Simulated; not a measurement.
## TaRu: the effect of strain

TaRu:

```
Ta Ru
1.0
     3.05300    0.00000    0.00000
     0.00000    3.05300    0.00000
     0.00000    0.00000    3.25344
Ta Ru
1 1
Cartesian
  1.5265 1.5265 1.6267
  0.0000 0.0000 0.0000
```

Alike in all runs:

| Item | Value |
| --- | --- |
| Program | unnamed code |
| Task | single point |
| Functional | PBEsol |
| Potentials or basis | built-in PAW |
| Cutoff | 420 eV (not typed: the program's choice for these potentials) |
| k mesh | 7 × 7 × 6 |
| Occupations | fermi-dirac, width 0.05 eV |
| Spin | no spin polarisation |
| Kind of strain | uniaxial |

**Question.** One run gave: pressure 5.6 GPa. Which strain did it use?
A. 0.02
B. -0.04
C. 0.01
D. 0
E. -0.02

**Answer.** B.

```csv
strain,k mesh,pressure (GPa)
-0.04,7 × 7 × 7,5.6
-0.02,7 × 7 × 7,-0.2
-0.01,7 × 7 × 7,-2.8
0,7 × 7 × 7,-5.3
0.01,7 × 7 × 7,-7.6
0.02,7 × 7 × 7,-9.8
0.04,7 × 7 × 6,-14.1
```

Caveats: the PAW data sets come from PBE, with cores solved anew for the run's functional, which leaves a small shift of forces and pressure.

Timing: 7 timed runs behind this (PBEsol single point; inputs of 2 atoms) took 0.88 to 1.1 s of wall time each (median 0.88 s), on 2 threads of Arm Neoverse V2. The hosts were shared, and the program was a development build.
